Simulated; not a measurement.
Superlattices of relaxed bulk TaC (Fm-3m, 11.20 Å³/atom, gap on the mesh 0.00 eV) and ZrC in the same structure; m/n counts planes of the exchanged element, first for TaC. Cell and atoms are relaxed, and the formation energy counts from both relaxed end members.

The calculation used DFT PBE, scalar-relativistic, plane waves, PAW.

Settings: cutoff 420 eV, Γ-centred mesh 12×12×12 on the computed 6-atom cell, Gaussian smearing of 0.10 eV; no spin polarisation.

Start (1/2 along [001]):

```yaml
crystal:
  lattice:
    - [0.00000, -3.27460, 0.00000]
    - [3.27460, 0.00000, 0.00000]
    - [-1.63730, 1.63730, 6.94648]
  atoms:
    - { symbol: Ta, position: [0.00000, 0.00000, 0.00000] }
    - { symbol: Zr, position: [0.66667, 0.66667, 0.33333] }
    - { symbol: C, position: [0.16667, 0.16667, 0.33333] }
    - { symbol: C, position: [0.50000, 0.50000, 0.00000] }
    - { symbol: Zr, position: [0.33333, 0.33333, 0.66667] }
    - { symbol: C, position: [0.83333, 0.83333, 0.66667] }
```

Problem. Relax it.

Solution. The free energy falls by 12 meV/atom.

| Property | Result |
| --- | --- |
| formation energy (meV/atom) | -14.2 |
| volume (Å³/atom) | 12.36 |
| gap on the mesh (eV) | 0 |

Relaxed structure:
```
CELL_PARAMETERS angstrom
0.00000 -3.27238 0.00000
3.27238 0.00000 0.00000
-1.63619 1.63619 6.92497
ATOMIC_POSITIONS crystal
Ta 0.00000 0.00000 0.00000
Zr 0.66555 0.66555 0.33111
C 0.16173 0.16173 0.32346
C 0.50000 0.50000 0.00000
Zr 0.33445 0.33445 0.66889
C 0.83827 0.83827 0.67654
```

Spin-orbit coupling is left out, which matters for the bands of heavy elements.

Small energy differences in metals hang on the k mesh (about 10 mJ/m² or 1 to 2 meV/atom on the mesh of the relaxation).

It took 49 s on 2 threads of Arm Neoverse V2, on a shared host, peak memory 0.6 GiB.